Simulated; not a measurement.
The system is V.

```
V
1.0
    -1.51435    1.51435    1.51435
     1.51435   -1.51435    1.51435
     1.51435    1.51435   -1.51435
V
1
Cartesian
  0.0000 0.0000 0.0000
```

Base run:

```yaml
Program: an electronic-structure code
Functional: PBE
Potentials_or_basis: built-in PAW
Cutoff: "420 eV (not typed: the program's choice for these potentials)"
k_mesh: 10 × 10 × 10
Occupations: fermi-dirac, width 0.05 eV
Spin: collinear spin, ferromagnetic start
Starting_moments: "[3.0] μB"
Fixed_moment: 3 μB
```

Its results: pressure 37.1 GPa; site moments V +2.41 μB.

Question: The run is repeated on the same cell with these changes: fixed moment from 3 μB to 1.5 μB; moments at the start from [3.0] to [1.5]. What comes out?

Answer: Pressure 6.1 GPa; site moments V +1.19 μB.

Caveats: the total moment is fixed, so each spin has its own Fermi level; the thresholds are loose for stress; the pressure on the cell as given is tens of GPa (some runs).

Cost: of two timed runs behind this (PBE single point), the shorter needed 0.66 s of wall time and the longer 0.8 s, on 2 threads of Arm Neoverse V2. The hosts were shared, and the program was a development build.
